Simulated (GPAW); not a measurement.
The system is MoSeS.

```
Mo Se S
1.0
     3.25251    0.00000    0.00000
    -1.62626    2.81676    0.00000
     0.00000    0.00000   13.61727
Mo Se S
2 2 2
Cartesian
  0.0000 0.0000 10.0884
  0.0000 0.0000 3.5289
  0.0000 1.8778 1.8399
  1.6263 0.9389 11.7774
  1.6263 0.9389 8.5709
  0.0000 1.8778 5.0464
```

The cell comes from a database or a generator and needn't be the stable form of this composition.

- Program: GPAW 26.7.0
- Task: relaxation of cell and atoms
- Functional: PBEsol
- Potentials or basis: PAW data sets generated in the run's folder for this functional
- Cutoff: 600 eV
- Basis: pw
- k mesh: 6 × 6 × 2
- Occupations: fermi-dirac, width 0.05 eV
- Spin: no spin polarisation

At the start: pressure -3.0 GPa; volume 20.79 Å³/atom.

How do energy, volume and symmetry change on relaxing?

Over 15 steps the energy falls by 7.4 meV/atom and the volume is 19.54 Å³/atom (-6.0 %); space group P-3m1 (No. 164, to 0.05 Å).

Step by step:
```tsv
step	energy change (eV)	largest force (eV/Å)	pressure (GPa)	volume (Å³)
1	0.0000	0.1531	-3.04	124.76
2	-0.0078	0.0741	-2.55	124.40
3	-0.0264	0.2356	-0.30	122.68
4	-0.0304	0.2297	-0.05	122.29
5	-0.0413	0.0915	0.29	120.88
6	-0.0419	0.0291	0.04	120.88
7	-0.0420	0.0081	-0.06	120.92
8	-0.0420	0.0058	-0.08	120.92
9	-0.0421	0.0214	-0.13	120.89
10	-0.0422	0.0473	-0.17	120.78
11	-0.0424	0.0924	-0.23	120.42
12	-0.0429	0.1412	-0.28	119.57
13	-0.0435	0.1591	-0.24	118.14
14	-0.0440	0.1047	-0.13	117.33
15	-0.0444	0.0154	-0.01	117.21
```

Final structure:
```
CELL_PARAMETERS angstrom
3.20537 0.00000 0.00000
-1.60268 2.77593 0.00000
0.00000 0.00000 13.17321
ATOMIC_POSITIONS crystal
Mo 0.00000 0.00000 0.73909
Mo 0.00000 0.00000 0.26091
Se 0.33333 0.66667 0.13200
Se 0.66667 0.33333 0.86800
S 0.66667 0.33333 0.62344
S 0.33333 0.66667 0.37656
```

Caveat: the real-space grid changes only in steps as the cell moves; this functional lacks dispersion, which binds the layers, so the pressure and a relaxed spacing across them are unreliable.

Cost: the PBEsol cell relaxation behind this (6 atoms in its input) took 13 min on one thread of Intel Xeon Platinum 8259CL (Skylake/Cascade Lake). The host was shared, so the time is rough.
